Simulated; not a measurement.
**One atom moved along a line in CsCl**

The calculation used an electronic-structure code, DFT r2SCAN, scalar-relativistic, plane waves, PAW. Settings: plane waves to 500 eV, k-mesh 4×4×4 (Γ-centred), Gaussian smearing 0.05 eV. Spin–orbit coupling is left out, which matters for the heavy elements here. No spin polarisation. Energies are free energies at this smearing, counted from the undisturbed cell; pressure is positive in compression.

Reference structure (relaxed at this level; this rock-salt form isn't the usual structure):

```
Cs Cl
1.0
     7.01388    0.00000    0.00000
     0.00000   -7.01388    0.00000
     0.00000    0.00000   -7.01388
Cs Cl
4 4
Direct
  0.00000 0.00000 0.00000
  0.50000 0.50000 0.00000
  0.50000 0.00000 0.50000
  0.00000 0.50000 0.50000
  0.50000 0.00000 0.00000
  0.00000 0.50000 0.00000
  0.00000 0.00000 0.50000
  0.50000 0.50000 0.50000
```

Atom 1 (Cs) is moved by x along the Cartesian unit vector (0.000, 0.000, 1.000); the cell and all other atoms stay fixed.

| x (Å) | ΔE (meV/cell) | force along x on the moved atoms (eV/Å) | gap on the mesh (eV) |
| --- | --- | --- | --- |
| -0.4500 | 173.5 | 0.93 | 5.43 |
| -0.1500 | 15.9 | 0.22 | 5.47 |
| 0.0000 | 0.0 | 0.00 | 5.47 |
| 0.0750 | 3.9 | -0.10 | 5.47 |
| 0.2250 | 37.0 | -0.35 | 5.47 |
| 0.3000 | 68.6 | -0.50 | 5.46 |
| 0.3750 | 113.1 | -0.69 | 5.45 |

By symmetry 0.4500 repeats -0.4500, -0.3000 repeats 0.3000, 0.1500 repeats -0.1500 in energy, with the opposite slope along the path.

Time and hardware: 7 of the runs behind this (r2SCAN single point; inputs of 8 atoms) took 26 to 50 s of wall time each (median 49 s), on one thread (processor not recorded). The program was a development build.
